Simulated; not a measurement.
**KBiS₂, single run**

Run with:

```bash
dft run input.yaml --threads 1 --pin off --max-ram 2560MiB --backend cpu --events-out ev --progress --plain --runs-dir out
```

input.yaml:

```yaml
crystal:
  lattice:
    - [2.068926, 3.58348, 0.0]
    - [-2.068926, 3.58348, 0.0]
    - [0.0, -2.388987, 7.379615]
  atoms:
    - { symbol: Bi, position: [0.0, 0.0, 0.0] }
    - { symbol: K, position: [0.5, 0.5, 0.5] }
    - { symbol: S, position: [0.73773, 0.73773, 0.21319] }
    - { symbol: S, position: [0.26227, 0.26227, 0.78681] }
  symmetry: { tolerance: 0.0003 }
kpoints:
  mp_grid: { grid: [8, 8, 8], shift: [0, 0, 0] }
magnetization:
  spin_polarized: false
scf:
  occupations: { method: fermi_dirac }
hamiltonian:
  pseudopotentials: { kind: paw }
  xc: pbe
basis:
  ecutwfc: 420
output:
  forces: true
  stress: true
  eigenvalues: true
```

Origin of the cell: a database entry, scaled a little.

The smearing width isn't typed, so it takes its default of 0.1 eV.

Output (shortened):

```
SCF iter   1: F=—  HF=-15741.701453 eV  Δρ=8.31e-4  dr2=6.67e-4
SCF iter   2: F=—  HF=-15741.699243 eV  Δρ=4.76e-4  dr2=1.79e-4
SCF iter   3: F=—  HF=-15741.699382 eV  Δρ=1.20e-4  dr2=1.51e-5
SCF iter   4: F=—  HF=-15741.699311 eV  Δρ=5.23e-5  dr2=2.79e-6
SCF iter   5: F=—  HF=-15741.699312 eV  Δρ=1.13e-5  dr2=2.51e-7
SCF iter   6: F=-15741.699312 eV  HF=-15741.699312 eV  Δρ=6.60e-6  dr2=4.79e-8
SCF 1 converged in 6 iterations: F = -15741.699312 eV  dr2 = 4.79e-8
SCF converged after 6 iterations
Free energy (F): -15741.699312 eV
Harris-Foulkes:  -15741.699312 eV  (|F-HF|=8.80e-9)
Internal energy: -15741.699189 eV  (E = F + TS)
E sigma→0 (E₀):  -15741.699250 eV
Entropy (-TS):   -0.000124 eV (-0.031 meV/atom)
Fermi energy:    6.622487 eV
--- Per-component energies (eV) ---
  E_band       = -233.145275
  E_kinetic    = 768.513386
  E_local      = -2575.873209  (includes V_loc(G=0)·N_el)
  E_nonlocal   = 632.152505
  E_hartree    = 876.043915
  E_xc         = -482.324818
  E_vxc        = -485.801118  (∫ρ·V_xc dr)
  E_paw        = -12644.795496  (= ΣΔE_a)
  E_vpaw       = -324.229793  (= ΣTr[D̂ρ^β])
  E_aug_tail   = -0.000434  (compensation charges beyond the density's cutoff)
  E_ewald      = -2315.415037
  E_smearing   = -0.000124  (= −TS)
  Σ components = -15741.699312   (vs F -15741.699312, Δ=0.00e0)
--- Forces (eV/Å), atoms counted from 1 ---
  atom   1  Bi    -0.000000    -0.000000     0.000000
  atom   2  K      0.000000     0.000000     0.000000
  atom   3  S     -0.000000    -0.000000     0.013268
  atom   4  S      0.000000     0.000000    -0.013268
  max |Σ_I F_I| component: 0.0 eV/Å
--- Stress (GPa, compression-positive) ---
        0.727710       0.000000       0.000000
       -0.000000       0.727710      -0.000000
        0.000000      -0.000000       0.844323
  P = ⅓ Tr σ = 0.7666 GPa (7.666 kbar)
```

Caveats: no spin-orbit coupling, though heavy elements are present.

Time: 8.8 s of wall time on 1 CPU thread(s) of a shared host, from the program's own first density.
